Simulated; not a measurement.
ScTe: how the energy converges with the cutoff

ScTe, P1, a = 4.126 Å, b = 4.139 Å, c = 6.781 Å, α, β, γ = 88.5°, 91.5°, 120.6°. The program: PBEsol, PAW, cutoff varied, Γ-centred 8×8×4 mesh on 4 atoms, Gaussian smearing 0.10 eV; no spin polarisation. Single points at one geometry with displaced atoms, the cutoff alone changed; ΔE is the energy at zero smearing over the run at 600 eV. The runs up to 350 eV lie under the cutoff recommended for these PAW datasets.

```tsv
cutoff (eV)	ΔE (meV/atom)
200	4968.20
250	570.71
300	43.08
350	?
420	0.73
```

Task: Assume ΔE falls exponentially with the cutoff, fit y = ln ΔE against x, the cutoff in eV, to the other rows, and predict the missing value.

Result: y = 8.511, 6.347, 3.763, -0.315. Means x = 292.5, y = 4.5765; Σ(Δx)² = 26675, ΣΔxΔy = -1069; the slope is their ratio. y = 16.30 − 0.04007 x, a factor of ten per 57 eV. At 350 eV this gives ΔE = 9.73 meV/atom. The run gave 2.27, a ratio of 4.29. Between neighbouring rows the decay runs from a factor of ten per 39 eV to one per 142 eV, so one exponential is only a rough guide. The fast fall gives way to a slow tail.

Timing: 6 of the runs behind this (PBEsol single point; inputs of 4 atoms) took 6 to 23 s of wall time each (median 11 s), on 2 threads (processor not recorded). The program was a development build.
